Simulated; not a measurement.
# ThAs2: the cost of one run

Program: an electronic-structure code. Level of theory: reference: DFT r2SCAN, plane waves, PAW, scalar-relativistic, no spin polarisation. These are calculated values, not measurements.

**1. The structure to begin with**

Symmetry: P4/nmm, No. 129, tetragonal system. Conventional cell: a = 4.094 Å, b = 4.094 Å, c = 8.591 Å, α = 90.00°, β = 90.00°, γ = 90.00°. As (site symmetry -4m2) has 4 As at 2.89 Å and 4 Th at 3.16 Å as nearest neighbours. As (site symmetry 4mm) has 5 Th at 2.98 to 3.09 Å as nearest neighbours. Th (site symmetry 4mm) is surrounded by 9 As at 2.98 to 3.16 Å.

Coordinates:

```cif
data_structure
_symmetry_space_group_name_H-M 'P4/nmm:1'
_symmetry_Int_Tables_number 129
_cell_length_a 4.0935
_cell_length_b 4.0935
_cell_length_c 8.5907
_cell_angle_alpha 90.000
_cell_angle_beta 90.000
_cell_angle_gamma 90.000
_cell_volume 143.95
loop_
_atom_site_label
_atom_site_type_symbol
_atom_site_symmetry_multiplicity
_atom_site_Wyckoff_symbol
_atom_site_fract_x
_atom_site_fract_y
_atom_site_fract_z
_atom_site_occupancy
As1 As 2 a 0.00000 0.00000 0.00000 1
As2 As 2 c 0.50000 0.00000 0.64000 1
Th1 Th 2 c 0.50000 0.00000 0.28000 1
```

**2. Reference**

File input.yaml:

```yaml
crystal:
  lattice:
    - [4.09350241, 0.0, 0.0]
    - [0.0, 4.09350241, 0.0]
    - [0.0, 0.0, 8.59074478]
  atoms:
    - { symbol: As, position: [0.0, 0.0, 0.0] }
    - { symbol: As, position: [0.5, 0.5, 0.0] }
    - { symbol: As, position: [0.5, 0.0, 0.64] }
    - { symbol: As, position: [0.0, 0.5, 0.36] }
    - { symbol: Th, position: [0.5, 0.0, 0.28] }
    - { symbol: Th, position: [0.0, 0.5, 0.72] }
  symmetry: { tolerance: 0.0003 }
kpoints:
  mp_grid: { grid: [5, 5, 2], shift: [0, 0, 0] }
magnetization:
  spin_polarized: false
scf:
  occupations: { method: fermi_dirac, width: 0.0124 }
hamiltonian:
  pseudopotentials: { kind: paw }
  xc: r2scan
basis:
  ecutwfc: 500
output:
  forces: true
  stress: true
  eigenvalues: true
```

Command:

```console
dft run input.yaml --threads 1 --pin off --max-ram 2560MiB --backend cpu --events-out ev --progress --plain --runs-dir out
```

Q: Estimate wall time and peak memory on 1 thread of Arm Neoverse V1, shared host.

About 17 s, with a peak of 0.66 GiB.
